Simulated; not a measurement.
Telling polymorphs of BaH₄O₃ apart by ¹³⁷Ba

All values are calculated (DFT, PBE, plane waves and PAW, scalar-relativistic, 420 eV cutoff), not measured. Q(¹³⁷Ba) = 236.0 mb, I = 3/2. The cells come from the Materials Project (computed, not necessarily observed phases), with the atoms as given. Forces reach 0.4 eV/Å in them. Spin–orbit coupling is left out, which moves gradients at and beside heavy atoms (Ba) by some per cent and at some sites by far more.

Question: A calculated ¹³⁷Ba parameter set reads: |C_Q| = 19.8 MHz, η = 0.36. Which structure does it belong to?
A. P2_1/m, 16 atoms in the cell run; Ba site: 9 O at 2.66–3.08 Å
B. P2_1, 16 atoms in the cell run; Ba site: 8 O at 2.81–2.98 Å

Answer: A. BaH4O3 in P2_1/m gives |C_Q| = 19.8 MHz, η = 0.36; there Ba has 9 O at 2.66–3.08 Å. BaH4O3 in P2_1 gives |C_Q| = 55.5 MHz, η = 0.66; there Ba has 8 O at 2.81–2.98 Å.

Time and hardware: of two timed runs behind this (inputs of 16 atoms), the shorter needed 28 s of wall time and the longer 41 s, on one thread of Arm Neoverse V1 or Intel Xeon Platinum 8375C (Ice Lake). The hosts were shared, so the times are rough. The program was a development build.
